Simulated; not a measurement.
# BaTiS3: settings compared

Run with:

```bash
dft run input.yaml --threads 1 --pin off --max-ram 2560MiB --backend cpu --events-out ev --progress --plain --runs-dir out
```

The input file (plane waves):

```yaml
crystal:
  lattice:
    - [6.81920989, 0.0, 0.0]
    - [-3.40960495, 5.90561139, 0.0]
    - [0.0, 0.0, 5.85224674]
  atoms:
    - { symbol: Ti, position: [0.0, 0.0, 0.0] }
    - { symbol: Ti, position: [0.0, 0.0, 0.5] }
    - { symbol: S, position: [0.1655, 0.331, 0.25] }
    - { symbol: S, position: [0.8345, 0.1655, 0.75] }
    - { symbol: S, position: [0.669, 0.8345, 0.25] }
    - { symbol: S, position: [0.8345, 0.669, 0.75] }
    - { symbol: S, position: [0.1655, 0.8345, 0.25] }
    - { symbol: S, position: [0.331, 0.1655, 0.75] }
    - { symbol: Ba, position: [0.3333, 0.6667, 0.75] }
    - { symbol: Ba, position: [0.6666, 0.3333, 0.25] }
  symmetry: { tolerance: 0.0003 }
kpoints:
  mp_grid: { grid: [3, 3, 3], shift: [0, 0, 0] }
magnetization:
  spin_polarized: false
scf:
  occupations: { method: fermi_dirac }
hamiltonian:
  pseudopotentials: { kind: paw }
  xc: r2scan
basis:
  ecutwfc: 500
output:
  forces: true
  stress: true
  eigenvalues: true
  write_density: true
  write_potential: true
  elf: true
  volumetric_format: npy
```

Origin of the cell: a database entry, scaled a little.

The smearing width isn't typed, so it takes its default of 0.1 eV.

Output of this run (shortened):

```
SCF iter   1: F=—  HF=-22391.848281 eV  Δρ=1.62e-2  dr2=1.17e0  dr2_τ=9.75e-2
SCF iter   2: F=—  HF=-22392.000872 eV  Δρ=1.56e-2  dr2=1.09e0  dr2_τ=7.37e-2  defer=2
SCF iter   3: F=—  HF=-22391.901439 eV  Δρ=3.69e-3  dr2=3.85e-2  dr2_τ=9.85e-4  defer=2
SCF iter   4: F=—  HF=-22391.905726 eV  Δρ=3.88e-3  dr2=7.36e-2  dr2_τ=2.07e-3  defer=1
SCF iter   5: F=—  HF=-22391.898696 eV  Δρ=1.03e-3  dr2=5.19e-3  dr2_τ=6.52e-5  defer=1
SCF iter   6: F=—  HF=-22391.898223 eV  Δρ=1.81e-4  dr2=1.35e-4  dr2_τ=5.40e-6  defer=1
SCF iter   7: F=—  HF=-22391.898223 eV  Δρ=3.09e-5  dr2=4.08e-6  dr2_τ=9.47e-8  defer=1
SCF iter   8: F=—  HF=-22391.898158 eV  Δρ=1.40e-5  dr2=8.92e-7  dr2_τ=1.23e-8  defer=1
SCF iter   9: F=—  HF=-22391.898158 eV  Δρ=5.74e-6  dr2=1.67e-7  dr2_τ=2.99e-9  defer=1
SCF iter  10: F=-22391.898158 eV  HF=-22391.898158 eV  Δρ=7.23e-7  dr2=2.50e-9  dr2_τ=5.71e-11
SCF 1 converged in 10 iterations: F = -22391.898158 eV  dr2 = 2.50e-9
SCF converged after 10 iterations
Free energy (F): -22391.898158 eV
Harris-Foulkes:  -22391.898158 eV  (|F-HF|=1.91e-9)
Internal energy: -22391.818167 eV  (E = F + TS)
E sigma→0 (E₀):  -22391.858163 eV
Entropy (-TS):   -0.079991 eV (-7.999 meV/atom)
Fermi energy:    7.588103 eV
--- Per-component energies (eV) ---
  E_band       = -559.545082
  E_kinetic    = 1521.283121
  E_local      = -4187.753312  (includes V_loc(G=0)·N_el)
  E_nonlocal   = 289.316672
  E_hartree    = 1673.855851
  E_xc         = -1055.610457
  E_vxc        = -1133.797995  (∫ρ·V_xc dr)
  E_paw        = -16269.924279  (= ΣΔE_a)
  E_vpaw       = -455.470272  (= ΣTr[D̂ρ^β])
  E_aug_tail   = 0.000186  (compensation charges beyond the density's cutoff)
  E_vtau       = 59.162066  (kinetic-family band-sum trace: ∫τ·v_τ [+ j·A + Jᵃ·Aᵃ] dr)
  E_ewald      = -4361.961266
  E_core_change = -1.024683  (= ΣΔE_core)
  E_smearing   = -0.079991  (= −TS)
  Σ components = -22391.898158   (vs F -22391.898158, Δ=0.00e0)
--- Forces (eV/Å), atoms counted from 1 ---
  atom   1  Ti     0.000000    -0.000000     0.000000
[… 4 lines left out …]
  atom   6  S     -0.000000     0.213435     0.000000
  atom   7  S     -0.184840     0.106717     0.000000
  atom   8  S     -0.184840    -0.106717     0.000000
  atom   9  Ba     0.000000     0.000000     0.000000
  atom  10  Ba    -0.000000    -0.000000     0.000000
  max |Σ_I F_I| component: 8.33e-17 eV/Å
--- Stress (GPa, compression-positive) ---
       -1.237650       0.000000       0.000000
       -0.000000      -1.237650       0.000000
        0.000000       0.000000      -0.950859
  P = ⅓ Tr σ = -1.1421 GPa (-11.421 kbar)
```

The same input was run again with these changes:

1. `scf.mixing.algorithm` default → broyden; `scf.mixing.beta` default → 0.3; `hamiltonian.hubbard` default → { sites: [{ species: Ti, l: d, u_eff: 6.0 }], double_counting: fll }
2. `scf.initial_density.chi_scale` default → 0.1
3. `scf.occupations.method` fermi_dirac → tetrahedron; `kpoints.mp_grid.shift` [0, 0, 0] → [0.5, 0.5, 0.5]
4. `basis.ecutwfc` 500 → "400 eV"; `hamiltonian.dispersion` default → d3bjatm; `scf.initial_density.chi_scale` default → 0.0

```tsv
run	end	SCF iterations	P (GPa)	max force component (eV/Å)	moment (μB)	ΔE(σ→0) (meV/atom)
base	converged	10	-1.14	0.213	–	0
1	converged	14	1.64	0.038	–	–
2	converged	9	-1.14	0.213	–	0.00
3	converged	8	-1.34	0.253	–	-14.91
4	converged	11	-2.04	0.210	–	–
```

Energies are compared only where functional, datasets, charge and starting cell are the same.

Caveats of the base run: no moments, though an odd count or open d shells may carry them; the k mesh is coarse if the cell is a metal.

Run 3: forces and stress under tetrahedra may miss the slope of the energy; the k mesh keeps only part of the crystal's symmetry.
Run 4: the cutoff lies below the datasets' advice.

The base run ran for 15 s on 1 thread of Intel(R) Xeon(R) Platinum 8488C (Sapphire Rapids), on a shared host, peak memory 1 GiB, from the program's own first density.
